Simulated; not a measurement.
The geometry is COD entry 1522883, unchecked; take it as a test cell.

An input for TiPd3: DFT, PBE, all-electron LAPW, scalar-relativistic.

```yaml
crystal:
  lattice:
    - [3.82, 0.0, 0.0]
    - [0.0, 3.82, 0.0]
    - [0.0, 0.0, 3.82]
  atoms:
    - { symbol: Ti, position: [0.0, 0.0, 0.0] }
    - { symbol: Pd, position: [0.0, 0.5, 0.5] }
    - { symbol: Pd, position: [0.5, 0.0, 0.5] }
    - { symbol: Pd, position: [0.5, 0.5, 0.0] }
kpoints:
  mp_grid: { grid: [10, 10, 10] }
  band_path:
    path:
      - [0.0, 0.0, 0.0]
      - [0.0, 0.5, 0.0]
      - [0.5, 0.5, 0.0]
      - [0.0, 0.0, 0.0]
      - [0.5, 0.5, 0.5]
      - [0.0, 0.5, 0.0]
      - [0.5, 0.5, 0.5]
      - [0.5, 0.5, 0.0]
    npoints: 8
scf:
  occupations: { method: fermi_dirac, width: 0.05 }
hamiltonian:
  xc: pbe
  pseudopotentials: { kind: all_electron, lapw: { basis_error: 0.001 } }
output:
  forces: true
  stress: true
  eigenvalues: true
  fatbands: true
  populations: true
  dos: { projected: true, de: 0.2, e_range: [-14, 8] }
```

Set-up and iterations as logged by the program (the results part is left out, to be predicted):

```
Ti: projections on atomic orbitals take those of the free atom 1s2 2s2 2p6 3s2 3p6 3d2 4s2, of charge +0.00 (hamiltonian.pseudopotentials.projection_atoms)
Pd: projections on atomic orbitals take those of the free atom 1s2 2s2 2p6 3s2 3p6 3d10 4s2 4p6 4d10, of charge +0.00 (hamiltonian.pseudopotentials.projection_atoms)
LAPW: plane waves up to 8.541 Å⁻¹, error target 1.0e-3 eV per atom; small_component_spin mean_spin; Ti in spheres of 1.351 Å, 12 of its electrons in bands, Dirac shells []; Pd in spheres of 1.351 Å, 28 of its electrons in bands, Dirac shells []
Engine: dft
Pseudopotentials: kind: all_electron
Pseudopotential: Ti, LAPW, valence charge 12, Koelling and Harmon's equation, gaussian nucleus
Pseudopotential: Pd, LAPW, valence charge 28, Koelling and Harmon's equation, gaussian nucleus
Functional definition: PBE
  parameter kappa = 0.804
  parameter beta = 0.06672455060314922
  exchange = pbe_x(kappa = kappa, mu = beta*pi^2/3)
  correlation = pbe_c(beta = beta)
Crystal: 4 atoms, lattice volume = 55.743 Å³
Basis set: ecut = 277.9140783088897 eV, 587 PW (Γ), exchange–correlation at level 2
Bands: 58, of which v1, the nominal top of the filled ones, is band 48 counted from 1 (47 counted from 0)
Symmetry: 48 space group operations
Space group: Pm-3m (ITA 221), of the structure as read, at distance tolerance 3.8e-5 Å
k-points: 56 of 1000
Non-local potential: Ti, projectors of the file, none
Non-local potential: Pd, projectors of the file, none
Initial density: superposition of atomic densities (chi_scale 0.1, normalization cell, long waves kept (reshape's long-wave potential 0.00 eV rms))
Initial wavefunctions: plane waves of lowest kinetic energy (no species holds an atomic orbital)
Functional: x = pbe(κ = 0.804, μ = 0.2195149727645171), c = pbe(β = 0.06672455060314922)
iter 1 solved again at ethr=5.33e-2 eV; its pass at ethr=1.00e-1 eV (dr2=5.12e1 eV) is discarded
SCF iter   1: F=—  HF=-435165.219247 eV  |F-HF|=—  |Δ(HF+E_count)|=         —  Δρ=2.00e-1  dr2=5.12e1  ethr=5.33e-2  ⟨swp⟩=2.0  Hψ=20017  notcnv=0
SCF iter   2: F=—  HF=-435193.045860 eV  |F-HF|=—  |Δ(HF+E_count)|=    2.78e1  Δρ=1.38e-1  dr2=2.25e1  ethr=5.33e-2  ⟨swp⟩=3.0  Hψ=9417  notcnv=0
SCF iter   3: F=—  HF=-435163.285422 eV  |F-HF|=—  |Δ(HF+E_count)|=    2.98e1  Δρ=8.51e-2  dr2=8.72e0  ethr=2.34e-2  ⟨swp⟩=2.9  Hψ=9278  notcnv=0
SCF iter   4: F=—  HF=-435156.377632 eV  |F-HF|=—  |Δ(HF+E_count)|=    6.91e0  Δρ=3.46e-2  dr2=1.37e0  ethr=9.08e-3  ⟨swp⟩=2.5  Hψ=9073  notcnv=0
SCF iter   5: F=—  HF=-435155.853008 eV  |F-HF|=—  |Δ(HF+E_count)|=         —  Δρ=2.28e-2  dr2=7.08e-1  ethr=1.43e-3  ⟨swp⟩=2.1  Hψ=10030  notcnv=0
the basis was enlarged: its passes take 653.9 KiB over the memory plan, 1 of 1 planned eigensolver slots
SCF iter   6: F=—  HF=-435155.731252 eV  |F-HF|=—  |Δ(HF+E_count)|=   1.22e-1  Δρ=9.22e-3  dr2=1.19e-1  ethr=7.38e-4  ⟨swp⟩=2.0  Hψ=9052  notcnv=0
SCF iter   7: F=—  HF=-435155.739578 eV  |F-HF|=—  |Δ(HF+E_count)|=   8.33e-3  Δρ=1.02e-2  dr2=1.43e-1  ethr=1.24e-4  ⟨swp⟩=2.0  Hψ=9551  notcnv=0
SCF iter   8: F=—  HF=-435155.710005 eV  |F-HF|=—  |Δ(HF+E_count)|=   2.96e-2  Δρ=3.23e-3  dr2=1.46e-2  ethr=1.24e-4  ⟨swp⟩=2.0  Hψ=9093  notcnv=0
SCF iter   9: F=—  HF=-435155.710238 eV  |F-HF|=—  |Δ(HF+E_count)|=   2.33e-4  Δρ=3.09e-3  dr2=1.28e-2  ethr=1.52e-5  ⟨swp⟩=2.0  Hψ=9552  notcnv=0
SCF iter  10: F=—  HF=-435155.707369 eV  |F-HF|=—  |Δ(HF+E_count)|=   2.87e-3  Δρ=1.07e-3  dr2=1.54e-3  ethr=1.33e-5  ⟨swp⟩=2.0  Hψ=9404  notcnv=0
SCF iter  11: F=—  HF=-435155.707061 eV  |F-HF|=—  |Δ(HF+E_count)|=   3.08e-4  Δρ=4.00e-4  dr2=2.09e-4  ethr=1.60e-6  ⟨swp⟩=2.0  Hψ=9552  notcnv=0
iter 12 solved again at ethr=2.68e-9 eV; its pass at ethr=2.18e-7 eV (dr2=2.57e-6 eV) is discarded
SCF iter  12: F=—  HF=-435155.707015 eV  |F-HF|=—  |Δ(HF+E_count)|=   4.55e-5  Δρ=4.70e-5  dr2=2.57e-6  ethr=2.68e-9  ⟨swp⟩=2.0  Hψ=16246  notcnv=0
SCF iter  13: F=—  HF=-435155.707015 eV  |F-HF|=—  |Δ(HF+E_count)|=   4.25e-7  Δρ=1.50e-5  dr2=2.24e-7  ethr=2.68e-9  ⟨swp⟩=2.0  Hψ=9551  notcnv=0
SCF iter  14: F=-435155.707015 eV  HF=-435155.707015 eV  |F-HF|=1.00e-8  |Δ(HF+E_count)|=   3.36e-8  Δρ=1.95e-6  dr2=3.81e-9  ethr=2.34e-10  ⟨swp⟩=2.0  Hψ=9551  notcnv=0
```

Spin polarisation is left out, and whether a magnetic state lies lower isn't shown here.

Task: What pressure will this run report?

Result: 17.87 GPa (positive in compression).

Task: Is there a band gap?

Result: none: bands cross the Fermi level, a metal.

Cost: the run behind this (4 atoms in its input) needed 72 s (wall time) on one thread (processor not recorded). The program was a development build.
